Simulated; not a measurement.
**Random displacements in InGaAs$_{2}$**

Theory: DFT LDA, scalar-relativistic, plane waves, PAW. Settings: plane waves to 420 eV, k-mesh 12×12×8 (Γ-centred), Gaussian smearing 0.15 eV. No spin polarisation. Energies are free energies at this smearing, counted from the undisturbed cell; pressure is positive in compression.

The undisturbed cell (as given, not relaxed at this level, and it needn't be the usual structure):

```
In Ga As
1.0
     4.22500    0.00000    0.00000
     0.00000    4.22500    0.00000
     0.00000    0.00000    5.96215
In Ga As
1 1 2
Direct
  0.00000 0.00000 0.50000
  0.50000 0.50000 0.00000
  0.50000 0.00000 0.76848
  0.00000 0.50000 0.23153
```

The atoms are displaced (Å, in the unstrained cell):

```tsv
atom	ux	uy	uz
In1	0.031	-0.044	-0.003
Ga2	-0.085	0.041	-0.004
As3	-0.050	-0.038	0.032
As4	0.104	0.041	-0.025
```

Strain (Voigt, engineering shear): (0.0309, 0.0029, -0.0608, -0.0405, 0.0542, 0.0002).

Question: What are the energy change, the stress and the forces?

Answer: ΔE = 81.0 meV/atom; stress (xx, yy, zz, yz, xz, xy; compression positive) (-3.20, -1.79, 0.98, 2.93, -3.73, -0.10) GPa.
| atom | Fx (eV/Å) | Fy | Fz |
| --- | --- | --- | --- |
| In1 | -0.12 | 0.97 | 0.42 |
| Ga2 | 1.37 | -0.28 | -0.31 |
| As3 | 0.35 | 0.37 | -0.39 |
| As4 | -1.60 | -1.07 | 0.29 |

Cost: 1 run of about 1.3 core-minutes, on Intel Xeon 6975P-C (Granite Rapids) (shared hosts).